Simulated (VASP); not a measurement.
# EuO (Fm-3m) in VASP: single point with PBE

Aim: the single point of EuO with PBE.

Everything below comes from runs of VASP 6.6.1. Logs are shortened: lines on timing, memory, paths and dates and some standing lists are left out, and cuts for length are marked.

**The experiment to reproduce.**

From a printed reference work, monograph, for a bulk crystal of EuO at 300 K: band gap 1.115 eV (optical).

How close the calculation comes is told below.

## 1. The crystal as given

Symmetry: Fm-3m, No. 225, cubic system. Conventional cell: a = 5.083 Å, b = 5.083 Å, c = 5.083 Å, α = 90.00°, β = 90.00°, γ = 90.00°. Around Eu (site symmetry m-3m) lie 6 O at 2.54 Å. O (site symmetry m-3m) has 6 Eu at 2.54 Å as nearest neighbours.

The cell is a database's computed one.

## 2. Single point, PBE, collinear spin, typed start

File INCAR:

```
SYSTEM = EuO
PREC = Accurate ; ENCUT = 520
EDIFF = 1E-6 ; ISMEAR = 0
SIGMA = 0.1 ; LREAL = .False.
LASPH = .True. ; NELM = 150
ALGO = Normal ; ISIF = 2
LWAVE = .False. ; LCHARG = .False.
ISPIN = 2 ; MAGMOM = -7 0
LORBIT = 11 ; LMAXMIX = 6
GGA = PE ; NBANDS = 22
```

File KPOINTS:

```
Automatic mesh
0
Gamma
  6 6 6
  0 0 0
```

File POSCAR:

```
EuO
1.0
    0.0000000000      2.5415673300      2.5415673300
    2.5415673300      0.0000000000      2.5415673300
    2.5415673300      2.5415673300      0.0000000000
Eu O
1 1
Direct
    0.0000000000      0.0000000000      0.0000000000
    0.5000000000      0.5000000000      0.5000000000
```

Potentials or basis: VASP PAW PBE potentials, release 64 (Eu, O).

Run with:

```bash
> cat potpaw_PBE.64/Eu/POTCAR potpaw_PBE.64/O/POTCAR > POTCAR
> mpirun -np 1 vasp_std > vasp.out
```

OUTCAR:

```text
SYSTEM = EuO
   PREC = Accurate
   ENCUT = 520
   EDIFF = 1E-6
   ISMEAR = 0
   LREAL = .False.
   LASPH = .True.
   NELM = 150
   ISIF = 2
   ISPIN = 2
   LORBIT = 11
   GGA = PE

 ion  position               nearest neighbor table
   1  0.000  0.000  0.000-   2 2.54   2 2.54   2 2.54   2 2.54   2 2.54   2 2.54
   2  0.500  0.500  0.500-   1 2.54   1 2.54   1 2.54   1 2.54   1 2.54   1 2.54

  LATTYP: Found a face centered cubic cell.
 ALAT       =     5.0831346600

  Lattice vectors:

 A1 = (   0.0000000000,   2.5415673300,   2.5415673300)
 A2 = (   2.5415673300,   0.0000000000,   2.5415673300)
 A3 = (   2.5415673300,   2.5415673300,   0.0000000000)

Analysis of symmetry for initial positions (statically):
=====================================================================
 Subroutine PRICEL returns:
 Original cell was already a primitive cell.

 Routine SETGRP: Setting up the symmetry group for a
 face centered cubic supercell.

 Subroutine GETGRP returns: Found 48 space group operations
 (whereof 48 operations were pure point group operations)
 out of a pool of 48 trial point group operations.

The static configuration has the point symmetry O_h .

Analysis of symmetry for dynamics (positions and initial velocities):
=====================================================================
 Subroutine PRICEL returns:
 Original cell was already a primitive cell.

 Routine SETGRP: Setting up the symmetry group for a
 face centered cubic supercell.

 Subroutine GETGRP returns: Found 48 space group operations
 (whereof 48 operations were pure point group operations)
 out of a pool of 48 trial point group operations.

The dynamic configuration has the point symmetry O_h .

Analysis of structural, dynamic, and magnetic symmetry:
=====================================================================
 Subroutine PRICEL returns:
 Original cell was already a primitive cell.

 Routine SETGRP: Setting up the symmetry group for a
 face centered cubic supercell.

 Subroutine GETGRP returns: Found 48 space group operations
 (whereof 48 operations were pure point group operations)
 out of a pool of 48 trial point group operations.

The overall configuration has the point symmetry O_h .

 Subroutine INISYM returns: Found 48 space group operations
 (whereof 48 operations are pure point group operations),
 and found     1 'primitive' translations

----------------------------------------------------------------------------------------

                                     Primitive cell

  volume of cell :      32.8348

  direct lattice vectors                    reciprocal lattice vectors
     0.000000000  2.541567330  2.541567330    -0.196729000  0.196729000  0.196729000
     2.541567330  0.000000000  2.541567330     0.196729000 -0.196729000  0.196729000
     2.541567330  2.541567330  0.000000000     0.196729000  0.196729000 -0.196729000

  length of vectors
     3.594318988  3.594318988  3.594318988     0.340744624  0.340744624  0.340744624

  position of ions in fractional coordinates (direct lattice)
     0.000000000  0.000000000  0.000000000
     0.500000000  0.500000000  0.500000000

  ion indices of the primitive-cell ions
   primitive index   ion index
                 1           1
                 2           2

----------------------------------------------------------------------------------------

 KPOINTS: Automatic mesh

Automatic generation of k-mesh.
 Grid dimensions read from file:
 generate k-points for:    6    6    6

 Generating k-lattice:

  Cartesian coordinates                     Fractional coordinates (reciprocal lattice)
    -0.032788167  0.032788167  0.032788167     0.166666667  0.000000000  0.000000000
     0.032788167 -0.032788167  0.032788167     0.000000000  0.166666667  0.000000000
     0.032788167  0.032788167 -0.032788167     0.000000000  0.000000000  0.166666667

  Length of vectors
     0.056790771  0.056790771  0.056790771

  Shift w.r.t. Gamma in fractional coordinates (k-lattice)
     0.000000000  0.000000000  0.000000000

 Subroutine IBZKPT returns following result:
 ===========================================

 Found     16 irreducible k-points:

 Following reciprocal coordinates:
            Coordinates               Weight
  0.000000  0.000000  0.000000      1.000000
  0.166667  0.000000  0.000000      8.000000
  0.333333  0.000000  0.000000      8.000000
  0.500000  0.000000  0.000000      4.000000
  0.166667  0.166667  0.000000      6.000000
  0.333333  0.166667  0.000000     24.000000
[... 8 lines left out ...]
 -0.333333  0.333333  0.166667     24.000000
 -0.333333  0.500000  0.166667     12.000000
   k-points           NKPTS =     16   k-points in BZ     NKDIM =     16   number of bands    NBANDS=     22
   number of dos      NEDOS =    301   number of ions     NIONS =      2
   total plane-waves  NPLWV =  21952
   dimension x,y,z NGX =    28 NGY =   28 NGZ =   28
   dimension x,y,z NGXF=    56 NGYF=   56 NGZF=   56
   ions per type =               1   1
   NGX,Y,Z   is equivalent  to a cutoff of  12.95, 12.95, 12.95 a.u.
   NGXF,Y,Z  is equivalent  to a cutoff of  25.90, 25.90, 25.90 a.u.
 SYSTEM =  EuO
   PREC   = accura    normal or accurate (medium, high low for compatibility)
   ISTART =      0    job   : 0-new  1-cont  2-samecut
   ICHARG =      2    charge: 1-file 2-atom 10-const
   ISPIN  =      2    spin polarized calculation?
   LNONCOLLINEAR =      F non collinear calculations
   LSORBIT =      F    spin-orbit coupling
   LASPH  =      T    aspherical Exc in radial PAW
   ENCUT  =  520.0 eV  38.22 Ry    6.18 a.u.   6.68  6.68  6.68*2*pi/ulx,y,z
   NELM   =    150;   NELMIN=  2; NELMDL= -5     # of ELM steps
   EDIFF  = 0.1E-05   stopping-criterion for ELM
   LREAL  =      F    real-space projection
   EDIFFG = 0.1E-04   stopping-criterion for IOM
   NSW    =      0    number of steps for IOM
   IBRION =     -1    ionic relax: 0-MD 1-quasi-New 2-CG
   NFREE  =      0    steps in history (QN), initial steepest desc. (CG)
   ISIF   =      2    stress and relaxation
   ISYM   =      2    0-nonsym 1-usesym 2-fastsym
   POTIM  = 0.5000    time-step for ionic-motion
   TEBEG  =    0.0;   TEEND  =   0.0 temperature during run
   PSTRESS=    0.0 pullay stress
   NELECT =      23.0000    total number of electrons
   NUPDOWN=      -1.0000    fix difference up-down
   EMIN   =  10.00;   EMAX   =-10.00  energy-range for DOS
   EFERMI =   0.00;   METHOD = LEGACY
   ISMEAR =     0;   SIGMA  =   0.10  broadening in eV -4-tet -1-fermi 0-gaus
   EFERMI_NEDOS =   21; number of points for ismear=-14 and -15
   IALGO  =     38    algorithm
   IMIX   =      4    mixing-type and parameters
     AMIX     =   0.40;   BMIX     =  1.00
     AMIX_MAG =   1.60;   BMIX_MAG =  1.00
  volume/ion in A,a.u.               =      16.42       110.79
  Fermi-wavevector in a.u.,A,eV,Ry     =   1.453915  2.747502 28.760950  2.113870
  Thomas-Fermi vector in A             =   2.571127
   LORBIT       =     11    0 simple, 1 ext, 2 COOP (PROOUT), +10 PAW based schemes
   GGA     = PE    functional components
   LHFCALC =     F    Hartree Fock is set to
   AEXX    =    0.0000 exact exchange contribution
   IVDW    =     0    specifies the selected vdW correction
   LEPSILON=     F    determine dielectric tensor
   LRPA    =     F    only Hartree local field effects (RPA)
 spin polarized calculation
 Gauss-broadening in eV      SIGMA  =   0.10
  energy-cutoff  :      520.00
  volume of cell :       32.83
 maximum number of plane-waves:       899
   NGX = 13   NGY = 13   NGZ = 13

 number of electron      22.9999992 magnetization      -6.9708923

 Free energy of the ion-electron system (eV)
  ---------------------------------------------------
  ext. energy  EPLUGINS =         0.00000000
  ---------------------------------------------------
  free energy    TOTEN  =       -22.04250552 eV

  energy without entropy =      -22.03696303  energy(sigma->0) =      -22.03973428

 E-fermi :   4.9517     XC(G=0): -11.0573

 val. band max:        4.9212227877   @ k =   0.1667   0.1667   0.0000
 cond. band min:       5.0083963551   @ k =   0.0000   0.0000   0.0000
 fundamental gap:      0.0871735674
 Fermi energy:         4.9517356755

 spin component 1

 k-point     1 :       0.0000    0.0000    0.0000
  band No.  band energies     occupation
      1     -33.5403      1.00000
      2     -14.0122      1.00000
      3     -12.6400      1.00000
      4     -12.6400      1.00000
      5     -12.6400      1.00000
      6       1.0411      1.00000
[... 14 lines left out ...]
     21       9.9824      0.00000
     22      16.1024      0.00000
[... 351 lines left out ...]
 k-point    16 :      -0.3333    0.5000    0.1667
  band No.  band energies     occupation
      1     -33.3580      1.00000
      2     -14.6314      1.00000
      3     -13.6638      1.00000
      4     -13.2993      1.00000
      5     -12.2539      1.00000
      6       0.2185      1.00000
[... 14 lines left out ...]
     21      15.3179      0.00000
     22      16.2661      0.00000
 Fermi energy:         4.9517356755

 spin component 2

 k-point     1 :       0.0000    0.0000    0.0000
  band No.  band energies     occupation
      1     -36.5833      1.00000
      2     -14.9404      1.00000
      3     -14.9404      1.00000
      4     -14.9404      1.00000
      5     -13.9387      1.00000
      6       0.9577      1.00000
[... 14 lines left out ...]
     21       8.8505      0.00000
     22      14.0927      0.00000
[... 352 lines left out ...]
  band No.  band energies     occupation
      1     -36.4409      1.00000
      2     -15.7879      1.00000
      3     -15.7427      1.00000
      4     -15.4831      1.00000
      5     -13.2654      1.00000
      6       0.1239      1.00000
[... 14 lines left out ...]
     21      14.0473      0.00000
     22      14.7681      0.00000

------------------------ aborting loop because EDIFF is reached ----------------------------------------

  FORCE on cell =-STRESS in cart. coord.  units (eV):
  Direction    XX          YY          ZZ          XY          YZ          ZX
  --------------------------------------------------------------------------------------
  -------------------------------------------------------------------------------------
  Total       -0.2799931     -0.2799931     -0.2799931      0.0000000      0.0000000     -0.0000000
  in kB      -13.6622757    -13.6622757    -13.6622757      0.0000000      0.0000000     -0.0000000
  external PRESSURE =     -13.6622757 kB  Pullay stress =       0.0000000 kB

 VOLUME and BASIS-vectors are now :
 -----------------------------------------------------------------------------
  energy-cutoff  :      520.00
  volume of cell :       32.83
      direct lattice vectors                 reciprocal lattice vectors
     0.000000000  2.541567330  2.541567330    -0.196729000  0.196729000  0.196729000
     2.541567330  0.000000000  2.541567330     0.196729000 -0.196729000  0.196729000
     2.541567330  2.541567330  0.000000000     0.196729000  0.196729000 -0.196729000

 POSITION                                       TOTAL-FORCE (eV/Angst)
 -----------------------------------------------------------------------------------
      0.00000      0.00000      0.00000         0.000000      0.000000      0.000000
      2.54157      2.54157      2.54157        -0.000000     -0.000000     -0.000000
 -----------------------------------------------------------------------------------
    total drift:                                0.000000      0.000000      0.000000

  FREE ENERGIE OF THE ION-ELECTRON SYSTEM (eV)
  ---------------------------------------------------
  free  energy   TOTEN  =       -22.0425055187 eV

  energy  without entropy=      -22.0369630317  energy(sigma->0) =      -22.03973428

 total charge

# of ion       s       p       d       f       tot
--------------------------------------------------
    1        2.032   5.768   0.417   6.605  14.822
    2        1.556   3.404   0.000   0.000   4.960
--------------------------------------------------
tot          3.588   9.172   0.417   6.605  19.782

 magnetization (x)

# of ion       s       p       d       f       tot
--------------------------------------------------
    1        0.012   0.105  -0.153  -6.549  -6.585
    2        0.004   0.093   0.000   0.000   0.097
--------------------------------------------------
tot          0.016   0.199  -0.153  -6.549  -6.488
```

Wall time 26 s (1 thread of Intel Xeon Platinum 8488C (Sapphire Rapids), shared host); peak memory 0.19 GiB.

What came out:

```yaml
Free_energy: -22.0425 eV
Pressure: -1.4 GPa
Band_gap_on_the_k_mesh: none (metal or under the smearing width)
Net_moment: -6.97 μB per cell
Site_moments: Eu -6.58; O +0.10 μB
Valence_electrons_inside_the_program's_atomic_spheres: Eu 14.82; O 4.96
```

Levels at points of the mesh, in eV from the Fermi level:
Spin up:
| k point | band 6 | band 7 | band 8 | band 9 | band 10 | band 11 |
| --- | --- | --- | --- | --- | --- | --- |
| (0.00, 0.00, 0.00) | -3.91 | -3.91 | -3.91 | 0.84 | 2.71 | 2.71 |
| (0.50, 0.00, 0.00) | -5.95 | -5.03 | -5.03 | 3.11 | 3.66 | 4.10 |
| (0.50, 0.50, 0.00) | -3.87 | -3.83 | -3.83 | -0.34 | 4.13 | 4.22 |
Spin down:
| k point | band 13 | band 14 | band 15 | band 16 | band 17 | band 18 |
| --- | --- | --- | --- | --- | --- | --- |
| (0.00, 0.00, 0.00) | -0.27 | 0.06 | 0.06 | 0.06 | 1.58 | 1.58 |
| (0.50, 0.00, 0.00) | -0.31 | -0.30 | -0.26 | 2.26 | 4.43 | 4.43 |
| (0.50, 0.50, 0.00) | -0.40 | -0.32 | -0.05 | -0.05 | 3.54 | 5.84 |

Caveat: spin-orbit coupling is left out, which moves the levels of the heavy elements; a cell with one magnetic atom can't hold antiferromagnetic order, which such compounds often take; without U or exact exchange the f levels are misplaced, which can close gaps and shift moments and volumes. The state reached can hang on the start; a lower one may exist.

## 3. Against experiment

Step 2. Measured gap of EuO: 1.115 eV (optical; 300 K; a printed reference work, monograph). This calculation gives 0.00 eV (-1.11 eV). So large a miss can be the level of theory's own, or it may mean another phase, state or a wrong row. Spin-orbit coupling on Eu is left out. The value is that of PBE on a finite k mesh, which can miss the band edges, without temperature or zero-point motion. Semilocal functionals fall short of measured gaps as a rule. The run's magnetic order (collinear spin, typed start) needn't be the measured crystal's. The cell is a database's relaxed one, not the measured one, which moves gaps too.
